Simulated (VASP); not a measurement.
## GaNi under changes of volume

One of the cells (12.259 Å³/atom); the others are scaled copies at fixed shape and fractional positions:

```
CELL_PARAMETERS angstrom
2.90511 0.00000 0.00000
0.00000 2.90511 0.00000
0.00000 0.00000 2.90511
ATOMIC_POSITIONS crystal
Ga 0.00000 0.00000 0.00000
Ni 0.50000 0.50000 0.50000
```

| Quantity | Value |
| --- | --- |
| Program | VASP 6.6.1 |
| Functional | PBE |
| Potentials or basis | VASP PAW PBE potentials, release 64 (Ga_d, Ni) |
| Cutoff | 520 eV |
| k mesh | 9 × 9 × 9 |
| Occupations | fermi-dirac, width 0.05 eV |
| Spin | collinear spin, ferromagnetic start |
| Starting moments | [0.0, 1.0] μB |

```tsv
volume (Å³/atom)	energy over the lowest point (meV/atom)	pressure (GPa)
11.298	61.04	18.8
11.538	36.61	14.0
11.778	18.99	9.7
12.259	?	?
12.499	0.00	-0.6
12.740	3.02	-3.3
```

Question: What does the run at 12.259 Å³/atom give?

Answer: Energy over the lowest point 1.30 meV/atom; pressure 2.5 GPa.

Worked out: A Birch-Murnaghan fit of order 3 (a polynomial in V^(-2/3)) to the other rows has its minimum at 12.45 Å³/atom with B0 = V·E''(V) = 152 GPa and B' = 5.0. It gives 1.30 meV/atom at 12.259 Å³/atom, against the run's 1.30, and -dE/dV = 2.4 GPa, against 2.5.

Energies are extrapolated to zero smearing.

Cost: 6 timed runs behind this (PBE equation of state; inputs of 2 atoms) took 24 to 32 s of wall time each (median 27 s), on one MPI rank of Intel Xeon Platinum 8488C (Sapphire Rapids). Launch command: `mpirun -np 1 vasp_std > vasp.out`. The hosts were shared, so the times are rough.
